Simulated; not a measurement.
Comparing deformations in W3N4

Method: DFT PBEsol, scalar-relativistic, plane waves, PAW. The runs took a 420 eV cutoff, a Γ-centred 10×10×10 mesh and Gaussian smearing (0.15 eV). Spin–orbit coupling is left out, which can shift energies with elements as heavy as these. No spin polarisation. Energies are free energies at this smearing, counted from the undisturbed cell; pressure is positive in compression.

Reference structure (relaxed at this level; with this scan's settings it stands at -0.2 GPa; it needn't be the usual structure):

```
W N
1.0
     4.17987    0.00000    0.00000
     0.00000    4.17987    0.00000
     0.00000    0.00000    4.17987
W N
3 4
Direct
  0.50000 0.50000 0.00000
  0.00000 0.50000 0.50000
  0.50000 0.00000 0.50000
  0.50000 0.50000 0.50000
  0.50000 0.00000 0.00000
  0.00000 0.50000 0.00000
  0.00000 0.00000 0.50000
```

The cell is strained by ε times a Voigt pattern (xx, yy, zz, yz, xz, xy; engineering shear) with fractional coordinates fixed. τ = (1/V0) dE/dε comes from the stress tensor. Of each scan, only the three points used here are listed.

```
           pattern        ε  τ (GPa)
(1, 1, 0, 0, 0, 0)  -0.0250   -54.21
(1, 1, 0, 0, 0, 0)   0.0000     0.37
(1, 1, 0, 0, 0, 0)   0.0250    42.07
(0, 0, 1, 0, 0, 0)  -0.0050    -3.85
(0, 0, 1, 0, 0, 0)   0.0000     0.19
(0, 0, 1, 0, 0, 0)   0.0050     3.95
```

Task: Which constants do the scans give, and which deformation costs least for the same size of strain tensor?

Result: The slope dτ/dε at zero (parabola through three points) is pᵀCp: (1, 1, 0, 0, 0, 0) gives 2(C11 + C12) = 1926 GPa; (0, 0, 1, 0, 0, 0) gives C11 = 779 GPa. The size of the strain tensor, ε:ε, is ε² times 2.0, 1.0. Per unit of it the stiffnesses are 963, 779 GPa, so (0, 0, 1, 0, 0, 0) is the softest of these: at ε:ε = (1 %)² the quadratic term costs 2.54 meV/atom against 3.13 for the stiffest.

Task: What else follows for this cubic crystal?

Result: From the unrounded slopes C11 = 779.4 and C12 = 183.4 GPa, so B = (C11 + 2 C12)/3 = 382 GPa and the Poisson ratio for a pull along a cube edge is C12/(C11 + C12) = 0.19.

In a metal these slopes depend on the k mesh and the smearing.

Run times: 34 of the runs behind this (PBEsol single point; inputs of 7 atoms) took 1.5 to 13 s of wall time each (median 3.6 s), on 2 threads of AMD EPYC 9R45 (Zen 5) or Intel Xeon at 2.7 GHz. Launch command: `dft run input.yaml --threads 2 --pin off --max-ram 5120MiB --backend cpu --events-out ev --progress --plain --runs-dir out`. The hosts were shared, and the program was a development build.
